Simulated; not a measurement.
A crystal relaxed with r2SCAN has space group R3m:H (No. 160) and a = 7.276 Å, c = 17.762 Å.

```csv
atom,site,x,y,z
Xx,3a,0.3333,0.6667,0.6668
Xx,9b,0.6737,0.8369,0.2068
Sn,3a,0.3333,0.6667,0.0947
P,9b,0.4964,0.9929,0.4988
P,3a,0.3333,0.6667,0.5398
P,9b,0.4980,0.9959,0.3760
P,9b,0.6574,0.8287,0.3328
```

r2SCAN gives an indirect gap of 0.59 eV, from Γ to T; the least direct gap is 1.00 eV at L. The HSE06 gap is indirect, 1.04 eV (Γ to T), below the direct gap of 1.50 eV at L. With PBE the valence top lies at Γ and the conduction bottom at T, 0.37 eV higher; the smallest vertical gap, at L, is 0.86 eV. Meshes: r2SCAN 4×4×4, HSE06 4×4×4, PBE 4×4×4. r2SCAN's ε∞ is 14.7 along x and y, 13.6 along z.

Task: Which element is Xx?
A. Ag
B. Li
C. Au
D. Cu

Result: D. Xx is Cu: Cu4SnP10 (R3m) from a database structure. Cu is surrounded by 4 P at 2.26 Å; Cu is surrounded by 3 P at 2.23–2.24 Å; Sn is surrounded by 3 P at 2.74 Å; P is surrounded by 2 P at 2.18 Å and 2 Cu at 2.23 Å; P is surrounded by 3 P at 2.18 Å and 1 Cu at 2.26 Å; P is surrounded by 3 P at 2.18–2.20 Å and 1 Cu at 2.26 Å; P is surrounded by 2 P at 2.20 Å and 1 Cu at 2.24 Å and 1 Sn at 2.74 Å.

Calculated for a static, non-magnetic cell.

No spin-orbit coupling is included; it can move band edges with weight on the heavy atoms by tenths of an eV.

For a response run the program warns that the ground state's bands aren't all converged, so ε∞ carries an extra error.

Run times: 7 timed runs behind this (inputs of 15 atoms) needed 11 s to 4.7 min of wall time each (median 27 s), on one NVIDIA H100 GPU, with 2 threads of AMD EPYC 7R13 (Zen 3). Among them: r2SCAN relaxation, 11 s; PBE band structure, 12 s; r2SCAN single point, 16 s; PBE relaxation, 27 s; HSE06 single point, 3.3 min. This isn't a like-for-like benchmark. The hosts were shared, so the times are rough. The program was a development build.
